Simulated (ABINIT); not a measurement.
## SiC (Moissanite 3C): band structure with PBE

**Measured values to compare with.**

From “Insight into the structural, elastic and electronic properties of a new orthorhombic 6O-SiC polytype”, 2020, pmc:7200658, for a bulk crystal of SiC: band gap 2.4 eV (indirect).

The system is SiC (Moissanite 3C).

```
CELL_PARAMETERS angstrom
0.00000 2.17900 2.17900
2.17900 0.00000 2.17900
2.17900 2.17900 0.00000
ATOMIC_POSITIONS crystal
Si 0.00000 0.00000 0.00000
C 0.75000 0.75000 0.75000
```

```yaml
Program: ABINIT 10.8.3 (patched build)
Task: band structure
Functional: PBE
Potentials_or_basis: SPMS NC PBE v1.0
Cutoff: 898 eV
k_mesh: 10 × 10 × 10
Occupations: fermi-dirac, width 0.05 eV
Spin: no spin polarisation
```

```yaml
Band_gap_on_the_k_mesh: 1.36 eV, indirect (least direct gap 4.55 eV)
Valence_electrons_inside_the_program's_atomic_spheres: Si 1.93; C 4.23
```

Levels at the corners of the path, in eV from the valence-band top:
```csv
point,band 1,band 2,band 3,band 4,band 5,band 6,band 7,band 8,band 9
Γ,-15.41,0.00,0.00,0.00,6.22,7.31,7.31,7.31,14.53
X,-10.40,-7.80,-3.19,-3.19,1.36,4.33,14.00,14.00,14.78
W,-10.17,-7.03,-4.99,-4.69,5.21,9.44,9.46,9.79,14.20
K,-10.40,-7.28,-5.55,-2.60,3.11,7.78,11.84,12.45,13.03
Γ,-15.41,0.00,0.00,0.00,6.22,7.31,7.31,7.31,14.53
L,-11.85,-8.54,-1.06,-1.06,5.43,7.23,7.23,10.06,16.19
U,-10.40,-7.28,-5.55,-2.60,3.11,7.78,11.84,12.45,13.03
W,-10.17,-7.03,-4.99,-4.69,5.21,9.44,9.46,9.79,14.20
L,-11.85,-8.54,-1.06,-1.06,5.43,7.23,7.23,10.06,16.19
K,-10.40,-7.28,-5.55,-2.60,3.11,7.78,11.84,12.45,13.03
```

Wall time 45 s on 1 thread of Arm Neoverse V1 (shared host), peak memory 0.1 GiB.

Measured gap of SiC: 2.4 eV (indirect; quoted in “Insight into the structural, elastic and electronic properties of a new orthorhombic 6O-SiC polytype”, 2020, pmc:7200658). This calculation gives 1.36 eV (-1.04 eV). The value is that of PBE on a finite k mesh, which can miss the band edges, without temperature or zero-point motion. Semilocal functionals fall short of measured gaps as a rule.
